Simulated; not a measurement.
GaP: equation of state with r2SCAN

**What was measured.**

From “Phosphorous dimerization in GaP at high pressure”, 2017, arxiv:1709.06667, for a bulk crystal of GaP: bulk modulus 87.5 ± 0.6 GPa.

The system is GaP.

```
Ga P
1.0
     0.00000    2.72525    2.72525
     2.72525    0.00000    2.72525
     2.72525    2.72525    0.00000
Ga P
1 1
Direct
  0.00000 0.00000 0.00000
  0.75000 0.75000 0.75000
```

* Program: an electronic-structure code
* Task: equation of state
* Functional: r2SCAN
* Potentials or basis: all-electron LAPW, scalar-relativistic
* Basis error allowed: 0.001 eV/atom
* k mesh: 8 × 8 × 8
* Occupations: fermi-dirac, width 0.05 eV
* Spin: no spin polarisation

```
Equilibrium volume                      : 20.26 Å³/atom
Bulk modulus                            : 88 GPa
Pressure derivative of the bulk modulus : 4.4
```

Energy against volume, from the lowest point:
```tsv
volume (Å³/atom)	energy (meV/atom)
19.026	22.88
19.431	9.91
19.836	2.48
20.240	0.00
20.645	1.99
21.050	7.97
21.455	17.55
```

All runs of the series together: 95 s on 1 thread of Arm Neoverse V1, on a shared host.

A measured bulk modulus of GaP is 87.5 GPa (“Phosphorous dimerization in GaP at high pressure”, 2017, arxiv:1709.06667); the calculated 88 GPa misses it by +0.3 %. The fit is for a static lattice scaled at fixed shape and fixed fractional positions.
